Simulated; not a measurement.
TiRh₃ under compression: one row to predict

It was relaxed at this level from a cell as deposited in COD.

Computed with an electronic-structure code, DFT PBE, scalar-relativistic, plane waves, PAW. Plane waves to 420 eV, a 12×12×12 mesh through Γ for the 4-atom cell and 0.10 eV Gaussian smearing; no spin polarisation.

Space group Pm-3m (No. 221). a = 3.848 Å, b = 3.848 Å, c = 3.848 Å, α = 90.00°, β = 90.00°, γ = 90.00°
| atom | site | symmetry | x | y | z |
| --- | --- | --- | --- | --- | --- |
| Ti | 1a | m-3m | 0.0000 | 0.0000 | 0.0000 |
| Rh | 3c | 4/mm.m | 0.0000 | 0.5000 | 0.5000 |

The cell was set to several volumes, with shape and atoms relaxed at each where symmetry leaves them free. Pressure is positive in compression, and energies count from the lowest row. No row has a gap on its mesh.

```
row  V (Å³/atom)  P (GPa)  ΔE (meV/atom)
  1       12.539    39.98          188.3
  2       12.966        ?              ?
  3       13.394    16.54           41.3
  4       13.821     7.55            9.7
  5       14.249     0.00            0.0
  6       14.676    -6.34            8.8
  7       15.104   -11.65           33.2
  8       15.674   -17.41           85.4
```

Question: Find B = −V·ΔP/ΔV from rows 4 and 6 and from rows 1 and 3, and from the two its slope B′ and its value B0 at zero pressure.

Answer: Rows 4 and 6 give −(13.821 + 14.676)/2 × (-6.34 − (7.55))/(14.676 − 13.821) = 231.5 GPa at a mean pressure of 0.60 GPa. Rows 1 and 3 give −(12.539 + 13.394)/2 × (16.54 − (39.98))/(13.394 − 12.539) = 355.5 GPa at a mean pressure of 28.26 GPa. So B′ = (355.5 − 231.5)/(28.26 − (0.60)) = 4.48 and B0 = 231.5 − 4.48 × (0.60) = 228.8 GPa. A third-order Birch–Murnaghan fit to all the energies gives B0 = 230.3 GPa and B′ = 4.8.

Question: Estimate the pressure and energy of row 2.

Answer: From row 5, V0 = 14.249 × (1 + (0.00)/228.8) = 14.249 Å³/atom. Murnaghan's form P = (B0/B′)·[(V0/V)^B′ − 1] gives (228.8/4.48) × [(14.249/12.966)^4.48 − 1] = 26.87 GPa; the computed pressure is 27.24 GPa, so the estimate is off by -0.37 GPa. The work of compression from row 3, with the mean of the two pressures, gives ΔE = 41.3 + (26.87 + 16.54)/2 × (13.394 − 12.966)/160.2 × 1000 = 99.3 meV/atom (1 eV/Å³ = 160.2 GPa); the computed value is 99.2 meV/atom.

All volumes keep the k mesh of the relaxed cell. A structure relaxed within its symmetry needn't be a true minimum.

Wall times with 4 atoms in the input, where recorded: PBE single point (7 runs), 7.2 to 11 s each; PBE cell relaxation, 56 s. They ran on one thread of Intel Xeon Platinum 8259CL (Skylake/Cascade Lake). Launch command: `dft run input.yaml --threads 1 --pin off --max-ram 2560MiB --backend cpu --events-out ev --progress --plain --runs-dir out`. The times give a sense of scale, and aren't a controlled comparison. The hosts were shared, and the program was a development build.
